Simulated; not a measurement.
GaCl3 (started from an entry of an open crystallographic database), relaxed with r2SCAN+rVV10. It is monoclinic, C2/m (No. 12); conventional cell a = 11.911 Å, b = 6.747 Å, c = 6.958 Å, β = 125.7°, 28.38 Å³ an atom. Ga is surrounded by 4 Cl at 2.11–2.30 Å; Cl is surrounded by 2 Ga at 2.30 Å; Cl is surrounded by 1 Ga at 2.13 Å; Cl is surrounded by 1 Ga at 2.11 Å.

```
CELL_PARAMETERS angstrom
5.96139 -3.37347 0.02003
5.96139 3.37347 0.02003
-4.08500 0.00000 5.63205
ATOMIC_POSITIONS crystal
Ga 0.34013 0.34013 0.76752
Ga 0.65987 0.65987 0.23248
Cl 0.25859 0.74141 0.00000
Cl 0.74141 0.25859 0.00000
Cl 0.30656 0.30656 0.43185
Cl 0.69344 0.69344 0.56815
Cl 0.17645 0.17645 0.80303
Cl 0.82355 0.82355 0.19697
```

The questions ask for values computed with a PAW code on this geometry. No magnetic order and no zero-point or thermal motion.

Given (6×6×6 mesh): r2SCAN gives an indirect gap of 4.74 eV, from k = (0.083, 0.083, 0.115) to Γ; the least direct gap is 4.76 eV at Γ. Least and direct gap differ so little that the kind isn't settled.

Q: What does PBE+SOC give for the gap (6×6×6 mesh)?

A: With PBE+SOC the valence top lies at k = (0.083, 0.083, 0.115) and the conduction bottom at Γ, 4.110 eV higher; the smallest vertical gap, at Γ, is 4.113 eV. Least and direct gap differ so little that the kind isn't settled. The gap differs by -0.63 eV from r2SCAN's.

Q: What does HSE06 give for the gap (4×4×4 mesh)?

A: HSE06 gives an indirect gap of 5.617 eV, from k = (0.083, 0.083, 0.115) to Γ; the least direct gap is 5.624 eV at Γ. Least and direct gap differ so little that the kind isn't settled. The gap differs by +0.88 eV from r2SCAN's.

Q: What does PBE0 give for the gap (4×4×4 mesh)?

A: With PBE0 the valence top lies at k = (0.083, 0.083, 0.115) and the conduction bottom at Γ, 6.36 eV higher; the smallest vertical gap, at Γ, is 6.37 eV. Least and direct gap differ so little that the kind isn't settled. The gap differs by +1.62 eV from r2SCAN's.

Only the levels marked +SOC include spin-orbit coupling.

Where an edge lies off the special points, it is a point of the mesh or the k point where a search put PBE's edge or least direct gap, reused for the other functionals, whose own edges may lie a little apart.

Coordinates of k points refer to the reciprocal vectors of the primitive cell of the runs.

PBE's own run along the path (4.12 eV) came before the search for the edges and missed one, so it isn't listed.

Time and hardware: 7 timed runs behind this (inputs of 8 atoms) needed 18 s to 1.8 min of wall time each (median 29 s), on 2 threads of AMD EPYC 7R13 (Zen 3), plus one NVIDIA H100 GPU for 3 of the runs. For example: PBE band structure, 18 s on 2 threads; r2SCAN single point, 28 s on 2 threads; PBE0 single point, 81 s on one NVIDIA H100 GPU, with 2 threads; HSE06 single point, 88 s on one NVIDIA H100 GPU, with 2 threads; r2SCAN+rVV10 relaxation, 1.8 min on 2 threads. Launch command of the longest: `dft run input.yaml --threads 2 --pin off --max-ram 29491MiB --backend cpu --events-out ev --progress --plain --runs-dir out`. This isn't a like-for-like benchmark. The hosts were shared, and the program was a development build.
